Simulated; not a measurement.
**Random displacements in LiNbO₃**

The calculation used an electronic-structure code, DFT r2SCAN, scalar-relativistic, plane waves, PAW. Cutoff 500 eV, Γ-centred 6×6×6 k-points, Gaussian smearing of 0.05 eV. No spin polarisation. Energies are free energies at this smearing, counted from the undisturbed cell; pressure is positive in compression.

The undisturbed cell (relaxed at this level; this form isn't the usual structure):

```yaml
crystal:
  lattice:
    - [2.60451, 1.50371, 4.73865]
    - [-2.60451, 1.50371, 4.73865]
    - [0.00000, -3.00742, 4.73865]
  atoms:
    - { symbol: Li, position: [0.35668, 0.35668, 0.35668] }
    - { symbol: Li, position: [0.64332, 0.64332, 0.64332] }
    - { symbol: Nb, position: [0.14378, 0.14378, 0.14378] }
    - { symbol: Nb, position: [0.85622, 0.85622, 0.85622] }
    - { symbol: O, position: [0.56169, 0.95604, 0.21559] }
    - { symbol: O, position: [0.21559, 0.56169, 0.95604] }
    - { symbol: O, position: [0.95604, 0.21559, 0.56169] }
    - { symbol: O, position: [0.43831, 0.04396, 0.78441] }
    - { symbol: O, position: [0.78441, 0.43831, 0.04396] }
    - { symbol: O, position: [0.04396, 0.78441, 0.43831] }
```

The atoms are displaced (Å, in the unstrained cell):

```tsv
atom	ux	uy	uz
Li1	0.028	0.343	-0.150
Li2	0.083	0.006	-0.165
Nb3	0.318	-0.176	0.486
Nb4	-0.013	-0.283	0.190
O5	-0.240	0.228	-0.179
O6	-0.272	0.165	0.134
O7	0.471	0.081	-0.083
O8	-0.509	-0.166	0.021
O9	-0.104	-0.530	-0.228
O10	0.238	0.333	-0.026
```

Strain (Voigt, engineering shear): (0.0036, 0.0157, 0.0013, -0.0053, 0.0091, -0.0070).

(1) What are the energy change, the stress and the forces?

Results:

(1) ΔE = 2503.4 meV/atom; stress (xx, yy, zz, yz, xz, xy; compression positive) (109.60, 67.68, 50.48, -7.37, 28.45, 64.83) GPa; gap on the mesh 0.96 eV.
```csv
atom,Fx (eV/Å),Fy,Fz
Li1,-4.02,-3.84,-1.00
Li2,0.16,-0.83,1.25
Nb3,-32.92,-3.51,-40.61
Nb4,10.47,13.28,-13.93
O5,22.29,6.37,32.99
O6,7.65,-1.09,3.89
O7,-9.62,-15.99,12.40
O8,2.18,3.17,-0.10
O9,2.88,6.53,6.61
O10,0.94,-4.09,-1.52
```

Cost: 1 run of about 1.8 core-minutes, on AMD EPYC 7R43 (Zen 3) (shared hosts).